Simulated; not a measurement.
Calculated gradients around a point defect for AlAs with Te replacing As

Defect: Te replacing As, cell charge +1, 54 atoms; a supercell of AlAs (zinc blende type, F-43m) built from a structure deposited in the COD, with the ions relaxed around the defect (PBE).

```cif
data_Al27TeAs26
_symmetry_space_group_name_H-M 'F-43m'
_symmetry_Int_Tables_number 216
_cell_length_a 16.9824
_cell_length_b 16.9824
_cell_length_c 16.9824
_cell_angle_alpha 90.000
_cell_angle_beta 90.000
_cell_angle_gamma 90.000
loop_
_atom_site_label
_atom_site_type_symbol
_atom_site_symmetry_multiplicity
_atom_site_Wyckoff_symbol
_atom_site_fract_x
_atom_site_fract_y
_atom_site_fract_z
Al1 Al 16 e 0.4093 0.0907 0.4093
Al3 Al 24 g 0.7500 0.0840 0.7500
Al5 Al 48 h 0.7511 0.9169 0.5831
Al14 Al 4 d 0.7500 0.7500 0.7500
Al18 Al 16 e 0.0832 0.5832 0.9168
Te Te 4 a 0.5000 0.0000 0.5000
As29 As 48 h 0.6678 0.9988 0.6678
As32 As 16 e 0.8332 0.8332 0.6668
As36 As 16 e 0.1665 0.6665 0.8335
As42 As 24 f 0.0000 0.6662 0.0000
```

One atom of each set is listed; the run and its k-mesh use a cell of 54 atoms with edges of 12.01, 12.01, 12.01 Å.

Computed with an electronic-structure code: DFT, PBE, plane waves and PAW, scalar-relativistic, 420 eV cutoff, Γ-centred 2×2×2 k-points, Fermi–Dirac smearing 0.01 eV, cell charge +1.

C_Q = eQV_zz/h, which is 24.18 MHz for Q = 1 b and V_zz = 10²¹ V/m²; η = (V_xx − V_yy)/V_zz.

Moments used: Q(27Al) = 146.6 mb; Q(75As) = 311.0 mb. A dash for C_Q marks nuclei without such a moment.

Problem. What gradients do the nuclei at and around the defect feel?

Solution. The run is not spin-polarised.

| site | atoms alike | distance (Å) | to the next image (Å) | V_zz (10²¹ V/m²) | η | C_Q (MHz) |
| --- | --- | --- | --- | --- | --- | --- |
| Te | 1 | 0.00 | 12.01 | 0.00 | – | – |
| Al1 | 4 | 2.67 | 9.95 | 2.99 | 0.00 | 10.6 |
| As29 | 12 | 4.03 | 7.98 | 1.36 | 0.06 | 10.2 |
| Al5 | 12 | 4.71 | 8.37 | -0.28 | 0.60 | -0.981 |
| As42 | 6 | 5.67 | 8.95 | -0.20 | 0.72 | -1.47 |
| Al3 | 6 | 6.17 | 6.17 | 0.19 | 0.06 | 0.668 |
| As32 | 4 | 6.93 | 6.93 | -0.17 | 0.00 | -1.29 |
| As36 | 4 | 6.93 | 6.93 | -0.18 | 0.00 | -1.39 |
| Al14 | 1 | 7.35 | 7.35 | 0.00 | – | 0 |
| Al18 | 4 | 7.35 | 7.35 | 0.043 | 0.00 | 0.152 |

In the pure host every site is cubic and has no gradient, so all of these come from the defect and its images; values under about 0.05 can also be noise of the relaxation.

The impurity has 4 Al at 2.67 Å.

The defect repeats with the cell of 54 atoms, so it feels its images. Al3, As32, As36, Al14 and Al18 lie about as near to a second image as to the first, so V_zz and η there (zeros too) aren't those beside a lone defect. The relaxation keeps the site symmetry -43m of the start, so the impurity can't leave its site; a start off the site could end lower. A uniform background compensates the cell's charge. Without spin–orbit coupling the gradients at and beside Te can be off by some per cent, at some sites by more.

A run of the calculation behind this (54 atoms in its input) needed 76 s on 4 threads of Arm Neoverse V1, with a peak memory of 5.4 GiB. Command: `dft run input.yaml --threads 4 --pin off --max-ram 8192MiB --backend cpu --events-out ev --progress --plain --runs-dir out`. The machine was shared, and the program was a development build.
